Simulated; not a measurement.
Runs of the program on Sn2Ir. Symmetry: Fm-3m, No. 225, cubic system. Conventional cell: a = 6.338 Å, b = 6.338 Å, c = 6.338 Å, α = 90.00°, β = 90.00°, γ = 90.00°. Ir (site symmetry m-3m) is surrounded by 8 Sn at 2.74 Å. Around Sn (site symmetry -43m) lie 4 Ir at 2.74 Å.

| task | level | spin | k mesh | cutoff (eV) | atoms under strain | points for each segment of the path | gap on the mesh (eV) | pressure (GPa) | V0 of scaled cells (Å³/atom) | B0 (GPa) |
| --- | --- | --- | --- | --- | --- | --- | --- | --- | --- | --- |
| phonons | PBEsol | off | 6 × 6 × 6 | 420 | - | - | none | - | - | - |
| equation of state | r2SCAN | off | 7 × 7 × 7 | 500 | - | - | - | - | (b) | 133 |
| equation of state | LDA | off | 7 × 7 × 7 | 420 | - | - | - | - | (a) | 134 |
| elastic constants | PBEsol | off | 6 × 6 × 6 | 420 | clamped | - | none | 0.5 | - | - |
| band structure | PBEsol | SOC, no magnetisation | 7 × 7 × 7 | 420 | - | 14 | none | 0.1 | - | - |

Alike in all rows: potentials or basis built-in PAW; cell as given; smearing fermi-dirac 0.05 eV.

Q: Fill in the values left out.

A: (a) 20.81; (b) 21.46.

Caveats: the PAW data sets come from PBE, with cores solved anew for the run's functional, which leaves a small shift of forces and pressure (some runs); the PAW data sets were made with another functional, which shifts forces and pressure a little (some runs); elastic constants of metals need much finer meshes, so these are rough (some runs).

A k mesh can miss the band edges, and rows without SOC leave out spin-orbit coupling on Ir, Sn.

A gap of «none» marks a metal or a gap under the smearing width.

Wall times: LDA equation of state (3 atoms), 3.7 s; PBEsol elastic-constant run (3 atoms), 10 s; PBEsol phonon run, 11 s; r2SCAN equation of state (3 atoms), 28 s; PBEsol band structure with spin-orbit coupling (3 atoms), 51 s. They ran on 2 threads of AMD EPYC 9R45 (Zen 5) or Arm Neoverse V1. The times give a sense of scale, and aren't a controlled comparison. The hosts were shared, so the times are rough. The program was a development build.
